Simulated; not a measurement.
## What moves the gap on the k mesh of KF?

```
CELL_PARAMETERS angstrom
3.25895 0.00000 0.00000
0.00000 3.25895 0.00000
0.00000 0.00000 3.25895
ATOMIC_POSITIONS crystal
K 0.00000 0.00000 0.00000
F 0.50000 0.50000 0.50000
```

Atom numbers follow the list: K1, F2.

Structure from Materials Project entry mp-8454 (possibly hypothetical), not relaxed further.

Theory: DFT, LDA, all-electron LAPW, scalar-relativistic.

Settings: a Γ-centred 9×9×9 k mesh, Fermi–Dirac smearing of 0.02 eV, basis error target 0.5 meV/atom, no spin polarisation.

Semilocal functionals give too small gaps.

In this reference run the gap on the k mesh is 5.93 eV. Each change below is made alone, on the same k mesh, with fractional coordinates held unless an atom is moved; x, y and z are the Cartesian axes.

Q: Order the changes by the shift of the gap on the k mesh, most negative first.
A. atom 1 (K) moved by (0.0462, 0.0462, 0.0462) Å
B. functional pbe
C. functional r2scan
D. z strained by -1 % at fixed volume
E. volume scaled by 1.02
F. volume scaled by 0.98

A: E (-0.13 eV), D (-0.04 eV), A (0.00 eV), F (+0.14 eV), B (+0.35 eV), C (+1.24 eV).

Run times: 7 timed runs behind this (inputs of 2 atoms) took 4.7 to 13 s of wall time each (median 8 s), on one thread of Arm Neoverse V2 (where recorded). Launch command of the longest: `dft run input.yaml --threads 1 --pin off --max-ram 2048MiB --backend cpu --events-out ev --progress --plain --runs-dir out`. Some hosts were shared, and the program was a development build.
